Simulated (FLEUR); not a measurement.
## FeSi2 (Linzhiite) in FLEUR: convergence with k mesh

Crystal: FeSi2 (Linzhiite).

```
CELL_PARAMETERS angstrom
2.68400 0.00000 0.00000
0.00000 2.68400 0.00000
0.00000 0.00000 5.12800
ATOMIC_POSITIONS crystal
Fe 0.00000 0.00000 0.00000
Si 0.50000 0.50000 0.73000
Si 0.50000 0.50000 0.27000
```

* Program: FLEUR MaX-R8.1 (later development tree)
* Task: convergence study
* Functional: PBE
* Potentials or basis: all-electron
* Basis: FLAPW
* Kmax: 5.13 1/bohr
* k mesh: 2 × 2 × 1
* Occupations: fermi-dirac, width 0.05 eV
* Spin: collinear spin, ferromagnetic start
* Starting moments: [3.0, 0.0, 0.0] μB

These are the settings of the first run; the series varies k mesh, with any setting tied to it.

Hardware: 1 thread of Arm Neoverse V2 (shared host).

| k mesh | energy less the tightest run, at zero smearing (meV/atom) | largest force (eV/Å) | largest site moment (μB) | SCF cycles | CPU time (s) | peak memory (GiB) |
| --- | --- | --- | --- | --- | --- | --- |
| 2 × 2 × 1 | -256.31 | 1.043 | 1.10 | 24 | 40 | 0.08 |
| 4 × 4 × 2 | 64.52 | 0.417 | 0.36 | 35 | 170 | 0.09 |
| 6 × 6 × 3 | -3.94 | 0.483 | 0.00 | 57 | 440 | 0.09 |
| 7 × 7 × 4 | 2.22 | 0.453 | 0.19 | 33 | 370 | 0.1 |
| 8 × 8 × 4 | 2.65 | 0.487 | 0.07 | 44 | 730 | 0.1 |
| 10 × 10 × 5 | 0.00 | 0.466 | 0.10 | 41 | 950 | 0.1 |
| 12 × 12 × 6 | timed out after 1100 s | - | - | - | - | - |
| 15 × 15 × 8 | timed out after 1100 s | - | - | - | - | - |

Not settled before the last step: the energy (to 1 meV/atom), the largest force (to 0.005 eV/Å), the largest site moment (to 0.02 μB). Meshes of other sizes hit other points, so gaps and Fermi surfaces needn't settle smoothly. The tightest run that finished is the yardstick and may itself not be fully converged.
